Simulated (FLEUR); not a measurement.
NbRu: equation of state with SCAN

NbRu:

```xyz
2
Lattice="3.0000 0.0000 0.0000 0.0000 3.0000 0.0000 0.0000 0.0000 3.3800" Properties=species:S:1:pos:R:3 pbc="T T T"
Ru    1.5000    1.5000    1.6900
Nb    0.0000    0.0000    0.0000
```

* Program: FLEUR MaX-R8.1 (later development tree)
* Task: equation of state
* Functional: SCAN
* Potentials or basis: all-electron
* Basis: FLAPW
* Kmax: 4.26 1/bohr
* k mesh: 9 × 9 × 8
* Occupations: fermi-dirac, width 0.05 eV
* Spin: no spin polarisation

* Equilibrium volume: 15.67 Å³/atom
* Bulk modulus at fixed shape and positions: 255 GPa

Energy against volume, from the lowest point:
| volume (Å³/atom) | energy (meV/atom) |
| --- | --- |
| 14.297 | 110.65 |
| 14.602 | 64.19 |
| 15.210 | 10.14 |
| 15.818 | 0.00 |
| 16.123 | 8.84 |

Caveat: the meta-GGA is that of a development version, with a GGA for the radial functions and cores and without core tails; the cell was scaled at fixed shape and fractional positions, which overstates the stiffness of a crystal with free parameters, most of all of layers and chains.
